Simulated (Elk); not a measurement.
## TiGa: Fourier components of the all-electron density

```
Ti Ga
1.0
     2.79596    0.00000    0.00000
     0.00000    2.79596    0.00000
     0.00000    0.00000    3.95289
Ti Ga
1 1
Direct
  0.50000 0.50000 0.50000
  0.00000 0.00000 0.00000
```

Atom numbers follow the list: Ti1, Ga2.

Structure from Materials Project entry mp-2767 (possibly hypothetical), not relaxed further.

Spin polarisation is left out, and whether a magnetic state lies lower isn't shown here.

Method: DFT, PBE, all-electron APW+lo, Dirac cores, scalar-relativistic bands in Elk 11.2.3 with local patches.

Settings: a Γ-centred 10×10×7 k mesh, Fermi–Dirac smearing of 0.0272 eV, R·Kmax = 8 on the mean sphere radius, lmax = 10, no spin polarisation; no run of a second program bears this one out, and levels, gaps and moments can depend on Elk's basis and start.

|F| is in electrons for the cell listed above (2 atoms), for atoms at rest (no thermal factor, no anomalous dispersion); h k l refer to that cell's reciprocal vectors, one member of each set of equal d and |F|.

```csv
h k l,count,d (Å),sin θ/λ (1/Å),F modulus (e)
0 0 1,2,3.9529,0.126,9.08
1 0 0,4,2.7960,0.179,9.10
1 0 -1,8,2.2827,0.219,39.46
1 1 0,4,1.9770,0.253,37.19
0 0 2,2,1.9764,0.253,37.32
1 1 -1,8,1.7682,0.283,?
1 0 -2,8,1.6139,0.310,8.03
2 0 0,4,1.3980,0.358,31.36
1 -1 -2,8,1.3978,0.358,?
2 0 -1,8,1.3180,0.379,7.49
0 0 3,2,1.3176,0.379,7.48
2 -1 0,8,1.2504,0.400,7.38
2 -1 -1,16,1.1922,0.419,28.09
0 1 -3,8,1.1919,0.419,28.14
0 2 2,8,1.1413,0.438,27.27
1 -1 -3,8,1.0964,0.456,6.75
2 -1 2,16,1.0567,0.473,6.57
2 2 0,4,0.9885,0.506,24.24
0 0 4,2,0.9882,0.506,24.35
2 2 1,8,0.9590,0.521,6.03
2 0 3,8,0.9589,0.521,5.95
3 0 0,4,0.9320,0.536,5.69
0 1 -4,8,0.9317,0.537,5.77
0 3 -1,8,0.9071,0.551,22.70
1 -2 -3,16,0.9070,0.551,22.61
3 1 0,8,0.8842,0.566,22.16
2 -2 -2,8,0.8841,0.566,22.08
1 1 -4,8,0.8839,0.566,22.13
1 3 1,16,0.8628,0.579,?
0 3 -2,8,0.8430,0.593,5.03
```

Question: Fill in the row 1 3 1.

Answer: |F| = 5.22 e.

Question: Fill in the row 1 1 -1.

Answer: |F| = 8.34 e.

Question: Fill in the row 1 -1 -2.

Answer: |F| = 31.27 e.

Question: What is F(000)?

Answer: The number of electrons in the cell, 53.

Timing: the Elk run behind this (2 atoms in its input) needed 42 s on one thread of Intel Xeon Platinum 8488C (Sapphire Rapids). The command was `OMP_NUM_THREADS=1 elk`. The host was shared, so the time is rough.
